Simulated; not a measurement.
**TiAl: ideal shear of a crystal plane**

These are results of an electronic-structure code, DFT PBEsol, scalar-relativistic, plane waves, PAW, not measurements. Settings: plane waves to 420 eV, k-mesh 21×21×5 (Γ-centred), Gaussian smearing 0.15 eV. No spin polarisation. Energies are free energies at this smearing, counted from the undisturbed cell; pressure is positive in compression.

The starting cell (relaxed at this level; it needn't be the usual structure):

```yaml
crystal:
  lattice:
    - [-2.79516, 0.00000, 0.00000]
    - [0.00000, -2.79516, 0.00000]
    - [0.00000, 0.00000, 12.11622]
  atoms:
    - { symbol: Ti, position: [0.00000, 0.00000, 0.91665] }
    - { symbol: Ti, position: [0.00000, 0.00000, 0.24998] }
    - { symbol: Ti, position: [0.00000, 0.00000, 0.58332] }
    - { symbol: Al, position: [0.50000, 0.50000, 0.08332] }
    - { symbol: Al, position: [0.50000, 0.50000, 0.41665] }
    - { symbol: Al, position: [0.50000, 0.50000, 0.74998] }
```

The cut lies on the cell's a–b face, a (0 0 1) plane (indices in the standard cell, whose axes needn't be the Cartesian ones shown) of area 7.81 Å², between layers 2.02 Å apart. Vector c is tilted by f times 1·a + 0·b (length 2.795 Å) with the atoms' Cartesian places fixed: one unrelaxed fault a cell. The traction is dγ/du, the slope of γ against the slip u in Å. Some rows repeat others by symmetry and weren't run.

| f | γ (mJ/m²) | traction (GPa) |
| --- | --- | --- |
| 0.0000 | 0 | 0.0 |
| 0.1000 | 206 | 14.4 |
| 0.2000 | 764 | 24.4 |
| 0.3000 | 1482 | 25.1 |
| 0.4000 | 2060 | 14.9 |
| 0.5000 | 2273 | 0.0 |
| 0.6000 | 2060 | -14.9 |
| 0.7000 | 1482 | -25.1 |
| 0.8000 | 764 | -24.4 |
| 0.9000 | 206 | -14.4 |

**Question.** Read off the first barrier and the stress needed to climb it, and compare with Frenkel's sinusoid.

**Answer.** The first sampled maximum lies at f = 0.500, a slip of 1.40 Å, with γ ≈ 2273 mJ/m², which stands in for the unstable fault energy γ_us, and the steepest sampled slope before it is 25.1 GPa. A sinusoid γ = γ_us sin²(πu/λ) with its maximum there has λ = 2.80 Å and a largest slope πγ_us/λ = 25.5 GPa (1 mJ/m² per Å = 0.01 GPa).

**Question.** Is there a metastable fault on this line?

**Answer.** Apart from points where γ returns to about zero, no local minimum shows among the samples, so at this sampling the line offers no fault for a dislocation to split on; a fault can still lie off the line.

The cut is rigid; relaxing the faces lowers these energies and usually the stresses.

In a metal these slopes depend on the k mesh and the smearing.

Cost: 6 runs of about 5.1 core-minutes in all, on Intel Xeon 6975P-C (Granite Rapids) (shared hosts).